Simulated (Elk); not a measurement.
Li2Se:

```
CELL_PARAMETERS angstrom
0.00000 3.00250 3.00250
3.00250 0.00000 3.00250
3.00250 3.00250 0.00000
ATOMIC_POSITIONS crystal
Se 0.00000 0.00000 0.00000
Li 0.75000 0.75000 0.75000
Li 0.25000 0.25000 0.25000
```

Base run:

- Program: Elk 11.2.3 (patched build)
- Functional: TB-mBJ
- Potentials or basis: APW+lo
- rgkmax: 8
- k mesh: 8 × 8 × 8
- Occupations: fermi-dirac, width 0.05 eV
- Spin: no spin polarisation

Its results: band gap on the k mesh 4.13 eV, indirect (least direct gap 4.72 eV).

Q: The run is repeated on the same cell with these changes: functional from TB-mBJ to LDA. What comes out?

A: Band gap on the k mesh 2.82 eV, indirect (least direct gap 3.19 eV).

Caveats: this is a model potential without an energy functional, so only levels have meaning (some runs).

Time and hardware: of two timed runs behind this (inputs of 3 atoms), the shorter took 8.5 s of wall time and the longer 31 s, on 8 threads of Arm Neoverse V2. The hosts were shared with other jobs.
